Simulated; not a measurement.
Predict the output of the script below (unnamed code through its Python package).

Input file `POSCAR_vo2`:
```text
VO2
1.0
   2.80809688   -4.14913749    0.00000000
   2.80809688    4.14913749    0.00000000
   0.00000000    0.00000000    6.07098818
V O
4 8
Direct
   0.00000000    0.00000000    0.00000000
   0.00000000    0.00000000    0.50000000
   0.64300921    0.35699079    0.25000000
   0.35699079    0.64300921    0.75000000
   0.76484139    0.23515861    0.03046561
   0.76484139    0.23515861    0.46953439
   0.25563362    0.21426838    0.25000000
   0.21426838    0.25563362    0.75000000
   0.78573162    0.74436638    0.25000000
   0.74436638    0.78573162    0.75000000
   0.23515861    0.76484139    0.96953439
   0.23515861    0.76484139    0.53046561
```

`convert.py`:
```python
'''Write the input file for VO2 without running it.'''

import dft
from ase.io import read


def main() -> None:
    atoms = read('POSCAR_vo2', format='vasp')
    xtal = dft.Crystal.from_ase(atoms).moments(V=2.0)

    model = (
        xtal.calculation()
        .functional('lda')
        .basis(550)
        .kpoints(spacing=0.29)
        .occupations('fermi_dirac', width=0.1)
        .spin('collinear')
        .hubbard('V', 'd', u_eff=5.0)
    )
    print(model.to_yaml(atoms='all'))


if __name__ == '__main__':
    main()
```

Output of `python convert.py`:
```text
crystal:
  lattice:
    - [2.80809688, -4.14913749, 0.0]
    - [2.80809688, 4.14913749, 0.0]
    - [0.0, 0.0, 6.07098818]
  atoms:
    - { symbol: V, position: [0.0, 0.0, 0.0] }
    - { symbol: V, position: [0.0, 0.0, 0.5] }
    - { symbol: V, position: [0.64300921, 0.35699079, 0.25] }
    - { symbol: V, position: [0.35699079, 0.64300921, 0.75] }
    - { symbol: O, position: [0.7648413899999998, 0.23515860999999996, 0.03046561] }
    - { symbol: O, position: [0.7648413899999998, 0.23515860999999996, 0.46953439] }
    - { symbol: O, position: [0.25563362, 0.21426838, 0.25] }
    - { symbol: O, position: [0.21426838, 0.25563362, 0.75] }
    - { symbol: O, position: [0.78573162, 0.74436638, 0.25] }
    - { symbol: O, position: [0.7443663800000001, 0.78573162, 0.75] }
    - { symbol: O, position: [0.23515861000000002, 0.76484139, 0.96953439] }
    - { symbol: O, position: [0.23515861000000002, 0.76484139, 0.53046561] }
basis:
  ecutwfc: 550.0
kpoints:
  mp_grid:
    kspacing: 0.29
hamiltonian:
  xc: lda
  hubbard:
    - { species: V, l: d, u_eff: 5.0 }
magnetization:
  spin_polarized: true
  per_species:
    V: 2.0
scf:
  occupations:
    method: fermi_dirac
    width: 0.1
```

The input is only written out: it wasn't run, and its settings aren't tested. The structure comes from a database and needn't be a stable phase.

Run time: the run behind this (12 atoms in its input) needed 0.6 s (wall time) on one thread of Arm Neoverse V2. The host was shared with other jobs. The program was a development build.
